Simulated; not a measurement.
# Calculated ¹⁸¹Ta nuclear quadrupole resonance for KTaF₆

Cell: a computed structure from the Materials Project (it need not be an observed phase), taken as it stands.

Space group P-4c2 (No. 116); a = 5.2320, c = 9.6523 Å.

```csv
site,Wyckoff,site symmetry,x,y,z
K,2c,-4..,0.0000,0.0000,0.0000
Ta,2b,2.22,0.5000,0.5000,0.2500
F5,4e,..2,0.2405,0.2405,0.2500
F9,8j,1,0.3154,0.6823,0.1109
```

One atom of each set is listed.

Method: Kohn–Sham DFT, r2SCAN, plane waves and PAW, scalar-relativistic, 500 eV cutoff, Γ-centred 4×4×2 k-points, Fermi–Dirac smearing 0.02 eV.

¹⁸¹Ta: I = 7/2, Q = 3170 mb (year-2017 value). Static lattice, zero field.

Q: At which frequencies do the ¹⁸¹Ta NQR lines lie?

A: For I = 7/2 and η = 0 the lines are |C_Q|/14 times 1, 2 and 3; η shifts the lowest up most.

```
site  atoms  V_zz (10²¹ V/m²)  C_Q (MHz)     η  line frequencies (MHz)
  Ta      2             -3.53       -270  0.86        35.5, 46.4, 53.3
```

Without spin–orbit coupling the gradients at and beside Ta can be off by some per cent, at some sites by more. With these PAW files V_zz is typically within 2 to 3 % of all-electron values, but misses above 10 % occur on Ta.

Hardware: 1 thread of Arm Neoverse V2 (aarch64; 8 cores open to the job, memory cap 2.5 GiB, no GPU), a shared host with a load of 0.5 a core. Wall time 46 s, CPU time 47 s, peak memory 0.96 GiB.
